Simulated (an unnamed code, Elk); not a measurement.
# Band structure of AlRu

```
CELL_PARAMETERS angstrom
2.99160 0.00000 0.00000
0.00000 2.99160 0.00000
0.00000 0.00000 2.99160
ATOMIC_POSITIONS crystal
Al 0.00000 0.00000 0.00000
Ru 0.50000 0.50000 0.50000
```

Atoms are numbered in the order listed.

The cell is COD entry 1527371, as deposited and not checked against the literature; nothing was relaxed.

Spin polarisation is left out, and whether a magnetic state lies lower isn't shown here.

Level of theory: Elk 11.2.3 with local patches, DFT, PBE, all-electron APW+lo, Dirac cores, scalar-relativistic bands with second-variational spin-orbit coupling.

Numerical set-up: a Γ-centred 10×10×10 k mesh, Fermi–Dirac smearing of 0.0816 eV, R·Kmax = 8 on the mean sphere radius, lmax = 10, no spin polarisation; Elk's stock basis has no local orbital for empty d or f shells, so empty levels can lie too high; the unnamed code's LAPW agrees with Elk's plain run of this crystal in finding no gap (where the two part, Elk's levels and gaps are left out); second-variational spin–orbit splittings of p shells run somewhat low.

Points in fractions of the reciprocal vectors of this cell: Γ (0, 0, 0), X (0, 0.5, 0), M (0.5, 0.5, 0), R (0.5, 0.5, 0.5). The path joins them by straight lines in the order Γ–X–M–Γ–R–X–R–M; legs that retrace an earlier one aren't tabulated. Energies are in eV from the Fermi level.

(1) List the levels at R between -20 and 10 eV.

(2) List the levels at Γ between -20 and 10 eV.

(3) List the levels at M between -20 and 10 eV.

(4) What is the band gap?

Results:

(1) -4.71 (×4), -4.63 (×2), 1.58 (×4), 2.56 (×2), 3.86 (×2), 4.38 (×4), 8.44 (×4), 8.59 (×2).

(2) -9.73 (×2), -3.62 (×4), 0.07 (×4), 0.29 (×2), 5.90 (×2), 6.18 (×4).

(3) -6.09 (×2), -3.12 (×2), -1.52 (×2), -1.32 (×2), -1.26 (×2), -1.14 (×2), 1.49 (×2), 5.36 (×2), 6.20 (×2).

(4) none: bands cross the Fermi level, a metal.

Wall-clock times with 2 atoms in the input: unnamed code, 16 s, on one thread (processor not recorded). The unnamed code was a development build.
